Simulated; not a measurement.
## Structure relaxation of CaP₃

The calculation used DFT PBE, scalar-relativistic, plane waves, PAW. Cutoff 420 eV, Γ-centred k mesh, Gaussian smearing, no spin polarisation in the final step.

A relaxed cell is given with its space group left out.

```xyz
8
Lattice="5.6119 0.0000 0.0000 1.5002 5.4284 0.0000 1.0272 1.7134 5.3296" Properties=species:S:1:pos:R:3 pbc="T T T"
Ca    5.4188    4.6046    3.4612
Ca    2.7204    2.5373    1.8684
P     4.6674    4.5204    0.5515
P     3.4718    2.6214    4.7781
P     1.3507    2.7992    5.3246
P     6.7885    4.3426    0.0050
P     2.5646    5.4933    3.2262
P     5.5746    1.6485    2.1034
```

Energies over the elements count from the elements' standard structures at the same level, with no empirical corrections.

What space group does it have?

P-1 (No. 2). Conventional cell: a = 5.612 Å, b = 5.632 Å, c = 5.692 Å, α = 70.2°, β = 79.6°, γ = 74.6°. Ca is coordinated by 6 P at 2.91–3.08 Å and 3 P at 3.26–3.37 Å (next P at 3.72 Å); P on Wyckoff site i (2 atoms of the primitive cell) has 2 P at 2.20–2.24 Å; P on Wyckoff site i (2 atoms of the primitive cell) has 3 P at 2.20–2.27 Å; around P on Wyckoff site i (2 atoms of the primitive cell) lie 2 P at 2.21–2.23 Å.

How far does it lie from the elements in energy?

-0.659 eV/atom.

Is it a metal?

No, the gap on the 8×8×8 mesh is 0.08 eV.

The final run used a 8×8×8 mesh on its 8-atom cell and 0.01 eV smearing.

Cost: 2 runs of about 6.4 core-minutes in all, on Intel Xeon 6975P-C (Granite Rapids) (shared hosts).